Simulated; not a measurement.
Tl₂MoO₄: gradients before and after relaxing the atoms

Start: a refined structure from the COD.

Space group P-3m1 (No. 164); a = 6.2660, c = 8.1030 Å, γ = 120.00°.

```csv
site,Wyckoff,site symmetry,x,y,z
Tl1,1a,-3m.,0.0000,0.0000,0.0000
Tl2,1b,-3m.,0.0000,0.0000,0.5000
Tl3,2d,3m.,0.6667,0.3333,0.1737
Mo,2d,3m.,0.6667,0.3333,0.6878
O7,2d,3m.,0.6667,0.3333,0.4780
O9,6i,.m.,0.1852,0.8148,0.2350
```

One atom of each set is listed.

Computed with an electronic-structure code: DFT, PBE, plane waves and PAW (field gradients read without the response of the frozen cores, which leaves them typically 4 to 6 % off), scalar-relativistic, 420 eV cutoff, Γ-centred 4×4×3 k-points, Fermi–Dirac smearing 0.02 eV.

The largest force at the start is 4.0 eV/Å. Relaxing the ions at fixed cell moves them by 0.093 Å at most (atom 7, O) and 0.060 Å rms. End positions:

Tl1 (0.0000, 0.0000, 0.0000)
Tl2 (0.0000, 0.0000, 0.5000)
Tl3 (0.6667, 0.3333, 0.1688)
Mo (0.6667, 0.3333, 0.6857)
O7 (0.6667, 0.3333, 0.4665)
O9 (0.1794, 0.8206, 0.2389)

```
site  moved (Å)  first shell before  first shell after  V_zz before (10²¹ V/m²)  η before
 Tl1      0.000       6 O at 2.77 Å      6 O at 2.75 Å                    -6.14      0.00
 Tl2      0.000       6 O at 2.94 Å      6 O at 2.88 Å                    -8.27      0.00
 Tl3      0.040       1 O at 2.47 Å      1 O at 2.41 Å                   -17.15      0.00
  Mo      0.017  4 O at 1.70–1.73 Å      4 O at 1.78 Å                    -4.96      0.00
  O7      0.093      1 Mo at 1.70 Å     1 Mo at 1.78 Å                     1.96      0.00
  O9      0.070      1 Mo at 1.73 Å     1 Mo at 1.78 Å                    -1.01      0.40
```

Task: How do the gradients change?

Result: 

| site | V_zz after | η after | change of V_zz |
| --- | --- | --- | --- |
| Tl1 | -7.12 | 0.00 | -0.98 |
| Tl2 | -8.88 | 0.00 | -0.61 |
| Tl3 | -20.5 | 0.00 | -3.32 |
| Mo | -1.36 | 0.00 | +3.60 |
| O7 | 3.17 | 0.00 | +1.21 |
| O9 | 1.16 | 0.40 | – |

The largest change of V_zz along a kept axis is on Mo, from -4.96 to -1.36. In per cent, |V_zz| changes by +7 to +19 on Tl, -73 on Mo, +62 on O (all sites that start above 0.5, bar those whose gradient vanishes or changes sign or whose main axis turns by over 40°). On O9 the largest principal value lies along another axis in the second run, so the two V_zz can't be compared directly. Forces this large mark an entry whose positions are poorly determined or wrongly transcribed.

Spin–orbit coupling is left out, which by the program's warning shifts gradients at and beside heavy atoms such as Tl by some per cent, and by up to a factor of two. The database entry as given showed forces above 3 eV/Å or a pressure above 30 GPa, though relaxing it moves no atom far.

Cost: of two timed runs behind this (inputs of 14 atoms), the shorter took 12 s of wall time and the longer 46 s, on one thread of Intel Xeon Platinum 8488C (Sapphire Rapids). Launch command: `dft run input.yaml --threads 1 --pin off --max-ram 3072MiB --backend cpu --events-out ev --progress --plain --runs-dir out`. The hosts were shared, so the times are rough. The program was a development build.
